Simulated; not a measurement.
Write the native input for the program that does the following.

```
Task                : relaxation of cell and atoms
Functional          : PBEsol
Potentials or basis : built-in PAW
Cutoff              : 420 eV (not typed: the program's choice for these potentials)
k mesh              : 8 × 8 × 8
Occupations         : fermi-dirac, width 0.05 eV
Spin                : no spin polarisation
Hubbard terms       : Cu d U = 5 eV
Hubbard projectors  : ortho-atomic (the default)
Double counting     : fll (the default)
```

CuCl2:

```
Cu Cl
1.0
    -2.25486    2.25486    6.85990
     2.25486   -2.25486    6.85990
     2.25486    2.25486   -6.85990
Cu Cl
1 2
Cartesian
  0.0000 0.0000 0.0000
  2.2549 0.0000 0.0000
  0.0000 2.2549 0.0000
```

Measurements of this composition are mostly on another form, of space group No. 12.

The input as run:

input.yaml

```yaml
crystal:
  lattice:
    - [-2.254859, 2.254859, 6.859903]
    - [2.254859, -2.254859, 6.859903]
    - [2.254859, 2.254859, -6.859903]
  atoms:
    - { symbol: Cu, position: [0.0, 0.0, 0.0] }
    - { symbol: Cl, position: [0.0, 0.5, 0.5] }
    - { symbol: Cl, position: [0.5, 0.0, 0.5] }
hamiltonian:
  xc: pbesol
  pseudopotentials: { kind: paw }
  hubbard: { sites: [{ species: Cu, l: d, u_eff: 5.0 }] }
kpoints:
  mp_grid: { grid: [8, 8, 8] }
scf:
  occupations: { method: fermi_dirac, width: 0.05 }
output:
  forces: true
  stress: true
  eigenvalues: true
  write_density: true
  write_potential: true
  elf: true
  volumetric_format: npy
relax:
  f_tol: 0.01
  max_steps: 40
  cell: { stress_tol: 0.05 }
```

Potentials or basis: built-in PAW.

The run is started by

```sh
$ dft run input.yaml --threads 2 --pin off --max-ram 5632MiB --backend cpu --events-out ev --progress --plain --runs-dir out
```

It gave:

The relaxed volume is 45.58 Å³/atom, the relaxed cell is a = 7.547 Å, b = 7.547 Å, c = 7.547 Å, α = 145.57°, β = 145.57°, γ = 49.48° and the space group after relaxing (to 0.05 Å) is I4/mmm (No. 139). The energy gained by relaxing is 2.5 meV/atom. The ionic steps are 4. The pressure after relaxing is 0.0 GPa and the band gap on the k mesh is none (metal or under the smearing width).

Caveat: the plane-wave basis is chosen anew once the cell has moved, so the energies of steps on either side of that aren't comparable; an odd number of electrons without spin polarisation forces a metal; a magnetic or distorted state may lie lower; the run has no spin polarisation; U without spin polarisation on a metal has little footing; the PAW data sets come from PBE, with cores solved anew for the run's functional, which leaves a small shift of forces and pressure.

It took 55 s on 2 threads of Intel(R) Xeon(R) Processor @ 2.50GHz (Skylake/Cascade Lake), on a shared host, peak memory 0.69 GiB.
